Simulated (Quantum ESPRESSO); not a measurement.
# BeB2 (P6/mmm) in Quantum ESPRESSO: equation of state

Aim: energy against volume of BeB2 in PBE, for its equilibrium volume and stiffness.

All numbers are computed with Quantum ESPRESSO 7.5; they aren't measurements. Logs are shortened: lines on timing, memory, paths and dates and some standing lists are left out, and cuts for length are marked.

## 1. The crystal as given

Symmetry: P6/mmm, No. 191, hexagonal system. The conventional cell has a = 2.930 Å, b = 2.930 Å, c = 2.877 Å, α = 90.00°, β = 90.00°, γ = 120.00°. B (site symmetry -6m2) is surrounded by 3 B at 1.69 Å. Be (site symmetry 6/mmm) has 12 B at 2.22 Å as nearest neighbours.

The cell comes from a database or a generator and needn't be the stable form of this composition.

## 2. Single point, PBE, 6.70 Å³/atom

File pw.in:

```
&CONTROL
  calculation = 'scf'
  prefix = 'pwscf'
  outdir = './tmp'
  pseudo_dir = './pseudo'
  tprnfor = .true.
  tstress = .true.
  disk_io = 'nowf'
/
&SYSTEM
  ibrav = 0
  nat = 3
  ntyp = 2
  ecutwfc = 55
  ecutrho = 440
  nbnd = 10
  occupations = 'smearing'
  smearing = 'fd'
  degauss = 0.00367493
/
&ELECTRONS
  conv_thr = 6d-10
  electron_maxstep = 120
  mixing_beta = 0.5
/
ATOMIC_SPECIES
B     10.8100 b_pbe_v1.4.uspp.F.UPF
Be     9.0122 be_pbe_v1.4.uspp.F.UPF
CELL_PARAMETERS angstrom
   2.8698840658    0.0000000000    0.0000000000
  -1.4349420328    2.4853925069    0.0000000000
   0.0000000000    0.0000000000    2.8185973961
ATOMIC_POSITIONS crystal
B      0.6666666667    0.3333333333    0.5000000000
B      0.3333333333    0.6666666667    0.5000000000
Be     0.0000000000    0.0000000000    0.0000000000
K_POINTS automatic
10 10 9 0 0 0
```

Potentials or basis: SSSP 1.3 efficiency PBE.

The run is started by

```
> OMP_NUM_THREADS=1 pw.x -in pw.in > pw.out
```

pw.out:

```text
This program is part of the open-source Quantum ESPRESSO suite
     for quantum simulation of materials; please cite
[... 9 lines left out ...]
     --------------------
     sticks:   dense  smooth     PW     G-vecs:    dense   smooth      PW
     Sum         889     439    139                21155     7471    1305

     Using Slab Decomposition

     bravais-lattice index     =            0
     lattice parameter (alat)  =       5.4233  a.u.
     unit-cell volume          =     135.6716 (a.u.)^3
     number of atoms/cell      =            3
     number of atomic types    =            2
     number of electrons       =        10.00
     number of Kohn-Sham states=           10
     kinetic-energy cutoff     =      55.0000  Ry
     charge density cutoff     =     440.0000  Ry
     scf convergence threshold =      6.0E-10
     mixing beta               =       0.5000
     number of iterations used =            8  plain     mixing
     Exchange-correlation=  SLA  PW   PBX  PBC
                           (   1   4   3   4   0   0   0)

     celldm(1)=   5.423295  celldm(2)=   0.000000  celldm(3)=   0.000000
     celldm(4)=   0.000000  celldm(5)=   0.000000  celldm(6)=   0.000000

     crystal axes: (cart. coord. in units of alat)
               a(1) = (   1.000000   0.000000   0.000000 )
               a(2) = (  -0.500000   0.866025   0.000000 )
               a(3) = (   0.000000   0.000000   0.982129 )

     reciprocal axes: (cart. coord. in units 2 pi/alat)
               b(1) = (  1.000000  0.577350 -0.000000 )
               b(2) = (  0.000000  1.154701  0.000000 )
               b(3) = (  0.000000 -0.000000  1.018196 )

     PseudoPot. # 1 for B  read from file:
     b_pbe_v1.4.uspp.F.UPF
     Pseudo is Ultrasoft + core correction, Zval =  3.0
     Generated by new atomic code, or converted to UPF format
     Using radial grid of  781 points,  4 beta functions with:
                l(1) =   0
                l(2) =   0
                l(3) =   1
                l(4) =   1
     Q(r) pseudized with  8 coefficients,  rinner =    1.100   1.100   1.100

     PseudoPot. # 2 for Be read from file:
     be_pbe_v1.4.uspp.F.UPF
     Pseudo is Ultrasoft, Zval =  4.0
     Generated by new atomic code, or converted to UPF format
     Using radial grid of  769 points,  6 beta functions with:
                l(1) =   0
                l(2) =   0
                l(3) =   0
                l(4) =   1
                l(5) =   1
                l(6) =   2
     Q(r) pseudized with 10 coefficients,  rinner =    1.000   1.000   1.000
                                                       1.000   1.000

     atomic species   valence    mass     pseudopotential
     B                 3.00    10.81000     B ( 1.00)
     Be                4.00     9.01220     Be( 1.00)

     24 Sym. Ops., with inversion, found

   Cartesian axes

     site n.     atom                  positions (alat units)
         1        B      tau(   1) = (   0.5000000   0.2886751   0.4910647  )
         2        B      tau(   2) = (  -0.0000000   0.5773503   0.4910647  )
         3        Be     tau(   3) = (   0.0000000   0.0000000   0.0000000  )

     number of k points=    70  Fermi-Dirac smearing, width (Ry)=  0.0037
                       cart. coord. in units 2pi/alat
        k(    1) = (   0.0000000   0.0000000   0.0000000), wk =   0.0022222
        k(    2) = (   0.0000000   0.0000000   0.1131329), wk =   0.0044444
        k(    3) = (   0.0000000   0.0000000   0.2262657), wk =   0.0044444
        k(    4) = (   0.0000000   0.0000000   0.3393986), wk =   0.0044444
        k(    5) = (   0.0000000   0.0000000   0.4525315), wk =   0.0044444
        k(    6) = (   0.0000000   0.1154701   0.0000000), wk =   0.0133333
[... 62 lines left out ...]
        k(   69) = (   0.3000000   0.5196152   0.3393986), wk =   0.0266667
        k(   70) = (   0.3000000   0.5196152   0.4525315), wk =   0.0266667

     Dense  grid:    21155 G-vectors     FFT dimensions: (  40,  40,  36)

     Smooth grid:     7471 G-vectors     FFT dimensions: (  25,  25,  25)

     Initial potential from superposition of free atoms

     starting charge       9.9993, renormalised to      10.0000
     Starting wfcs are   13 randomized atomic wfcs

     Self-consistent Calculation

     iteration #  1     ecut=    55.00 Ry     beta= 0.50
     Davidson diagonalization with overlap
     ethr =  1.00E-02,  avg # of iterations =  2.8

     total energy              =     -40.97582316 Ry
     estimated scf accuracy    <       0.20958609 Ry

     iteration #  2     ecut=    55.00 Ry     beta= 0.50
     Davidson diagonalization with overlap
     ethr =  2.10E-03,  avg # of iterations =  1.7
[... 43 lines left out ...]
     total energy              =     -41.00422968 Ry
     estimated scf accuracy    <          9.1E-10 Ry

     iteration #  9     ecut=    55.00 Ry     beta= 0.50
     Davidson diagonalization with overlap
     ethr =  9.06E-12,  avg # of iterations =  2.0

     End of self-consistent calculation

          k = 0.0000 0.0000 0.0000 (   901 PWs)   bands (ev):

   -90.3357  -4.4735   8.0783  10.3516  10.3516  14.2876  14.2876  16.1929
    20.6343  23.5953

          k = 0.0000 0.0000 0.1131 (   913 PWs)   bands (ev):

   -90.3356  -4.3063   6.9594  10.4442  10.4442  14.5041  14.5041  17.7052
    20.4303  23.8040
[... 108 lines left out ...]
   -90.3349  -0.1650   3.2315   5.9800   7.8324  10.5833  16.1963  17.3630
    19.9978  25.2627

          k = 0.0000 0.4619 0.4525 (   928 PWs)   bands (ev):

   -90.3348   0.5916   3.7211   4.5512   8.2951   9.4088  16.2247  16.5936
    19.2592  26.7807

          k = 0.0000-0.5774 0.0000 (   942 PWs)   bands (ev):

   -90.3351  -0.2675   0.4524   6.4719  12.9667  14.4931  14.7658  18.2193
    20.4689  22.0963

          k = 0.0000-0.5774 0.1131 (   934 PWs)   bands (ev):

   -90.3351  -0.0779   0.5785   6.6237  11.5200  13.0164  15.3445  19.8776
    21.0951  21.9106

          k = 0.0000-0.5774 0.2263 (   932 PWs)   bands (ev):

   -90.3350   0.4872   0.9325   7.0484   9.0936  11.0308  15.7401  19.0941
    20.9431  22.8316

          k = 0.0000-0.5774 0.3394 (   932 PWs)   bands (ev):

   -90.3348   1.4089   1.4211   6.7859   7.6296   9.3096  16.1622  17.1985
    19.9446  25.6123

          k = 0.0000-0.5774 0.4525 (   926 PWs)   bands (ev):

   -90.3348   1.8204   2.5621   4.9164   8.0990   8.2663  16.0208  16.5313
    19.2369  27.0888

          k = 0.1000 0.1732 0.0000 (   941 PWs)   bands (ev):

   -90.3355  -3.9257   7.7598   8.2158   8.7573  15.0370  16.5245  17.3418
    21.4117  21.8534

          k = 0.1000 0.1732 0.1131 (   942 PWs)   bands (ev):
[... 186 lines left out ...]
   -90.3348   1.7665   3.4320   3.4707   7.7499   9.2652  13.7275  20.4695
    23.3240  24.8017

          k = 0.3000 0.5196 0.4525 (   928 PWs)   bands (ev):

   -90.3347   2.4458   4.0656   4.3781   5.9989   7.6074  12.8895  20.4721
    24.0286  24.8655

     the Fermi energy is    10.4845 ev

!    total energy              =     -41.00422968 Ry
     estimated scf accuracy    <          5.6E-11 Ry
     smearing contrib. (-TS)   =      -0.00038593 Ry
     internal energy E=F+TS    =     -41.00384374 Ry

     The total energy is F=E-TS. E is the sum of the following terms:
     one-electron contribution =      -7.95096687 Ry
     hartree contribution      =       4.90178979 Ry
     xc contribution           =     -11.19439712 Ry
     ewald contribution        =     -26.76026954 Ry

     convergence has been achieved in   9 iterations

     Forces acting on atoms (cartesian axes, Ry/au):

     atom    1 type  1   force =     0.00000000    0.00000000    0.00000000
     atom    2 type  1   force =     0.00000000   -0.00000000   -0.00000000
     atom    3 type  2   force =     0.00000000    0.00000000   -0.00000000

     Total force =     0.000000     Total SCF correction =     0.000000

     Computing stress (Cartesian axis) and pressure

          total   stress  (Ry/bohr**3)                   (kbar)     P=      132.06
   0.00110670  -0.00000000   0.00000000          162.80       -0.00        0.00
  -0.00000000   0.00110670   0.00000000           -0.00      162.80        0.00
   0.00000000   0.00000000   0.00047980            0.00        0.00       70.58

=------------------------------------------------------------------------------=
   JOB DONE.
=------------------------------------------------------------------------------=
```

Run time: 9.3 s. Hardware: 1 thread of Arm Neoverse V1, shared host; peak memory 0.09 GiB.

Results:

```yaml
Free_energy: -557.8910 eV
Pressure: 13.2 GPa
Band_gap_on_the_k_mesh: none (metal or under the smearing width)
```

## 3. Single point, PBE, 6.84 Å³/atom

pw.in, as its differences from that of step 2:

```diff
@@ -29,5 +29,5 @@
 CELL_PARAMETERS angstrom
-   2.8698840658    0.0000000000    0.0000000000
-  -1.4349420328    2.4853925069    0.0000000000
-   0.0000000000    0.0000000000    2.8185973961
+   2.8900951829    0.0000000000    0.0000000000
+  -1.4450475914    2.5028958477    0.0000000000
+   0.0000000000    0.0000000000    2.8384473276
 ATOMIC_POSITIONS crystal
```

Potentials or basis: SSSP 1.3 efficiency PBE.

The run is started by

```
> OMP_NUM_THREADS=1 pw.x -in pw.in > pw.out
```

It took 9.4 s on 1 thread of Arm Neoverse V1, shared host; peak memory 0.1 GiB.

It converged, with:

```
Free energy            : -557.9199 eV
Pressure               : 8.2 GPa
Band gap on the k mesh : none (metal or under the smearing width)
```

## 4. Single point, PBE, 6.99 Å³/atom

pw.in, as its differences from that of step 3:

```diff
@@ -29,5 +29,5 @@
 CELL_PARAMETERS angstrom
-   2.8900951829    0.0000000000    0.0000000000
-  -1.4450475914    2.5028958477    0.0000000000
-   0.0000000000    0.0000000000    2.8384473276
+   2.9100275036    0.0000000000    0.0000000000
+  -1.4550137518    2.5201577439    0.0000000000
+   0.0000000000    0.0000000000    2.8580234450
 ATOMIC_POSITIONS crystal
```

The run is started by

```
> OMP_NUM_THREADS=1 pw.x -in pw.in > pw.out
```

Run time: 9.5 s. Hardware: 1 thread of Arm Neoverse V1, shared host; peak memory 0.1 GiB.

It converged, with:

| Property | Result |
| --- | --- |
| Free energy | -557.9360 eV |
| Pressure | 3.6 GPa |
| Band gap on the k mesh | none (metal or under the smearing width) |

(Part 1 of 2 ends here.)
